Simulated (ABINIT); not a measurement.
Runs of ABINIT 10.8.3 (patched build) on NbAgO3. It takes space group Pm-3m (No. 221, cubic). The conventional cell has a = 4.024 Å, b = 4.024 Å, c = 4.024 Å, α = 90.00°, β = 90.00°, γ = 90.00°. Ag (site symmetry m-3m) has 12 O at 2.85 Å as nearest neighbours. Nb (site symmetry m-3m) has 6 O at 2.01 Å as nearest neighbours. Around O (site symmetry 4/mmm) lie 2 Nb at 2.01 Å. The cell comes from a database or a generator and needn't be the stable form of this composition.

| task | level | potentials or basis | cutoff (eV) | fine-grid cutoff | gap on the mesh (eV) | pressure (GPa) |
| --- | --- | --- | --- | --- | --- | --- |
| band structure | r2SCAN | JTH PAW PBE v2.0 | 762 | 1360.57 eV | (b) | (a) |
| band structure | TB-mBJ | JTH PAW LDA v2.0 | 762 | 1360.57 eV | 1.59 | - |
| band structure | PBEsol | PseudoDojo NC SR PBEsol v0.4.1 standard | 1143 | - | 1.41 | -10.5 |
| band structure | LDA | JTH PAW LDA v2.0 | 626 | 1224.51 eV | 1.38 | -15.6 |

Alike in all rows: no spin polarisation; cell as given; k mesh 7 × 7 × 7; smearing fermi-dirac 0.05 eV.

Q: Fill in the values left out.

A: (a) -9.7; (b) 1.78.

Caveats: the PAW data sets were made with another functional, which shifts forces and pressure a little (some runs); the constant c of TB-mBJ comes from the pseudo density here, which moves gaps by up to 0.3 eV between sets of potentials (some runs).

A k mesh can miss the band edges, and the runs leave out spin-orbit coupling on Ag, Nb.

The runs don't all hold the same shells in valence.

Wall time of the runs with 5 atoms in the input: LDA band structure, 29 s; PBEsol band structure, 91 s; r2SCAN band structure, 1.9 min; TB-mBJ band structure, 3.7 min. They ran on 4 MPI ranks of Arm Neoverse V2. Launch command: `mpirun --bind-to none -np 4 abinit run.abi > log 2>&1`. The times give a sense of scale, and aren't a controlled comparison. The hosts were shared, so the times are rough.
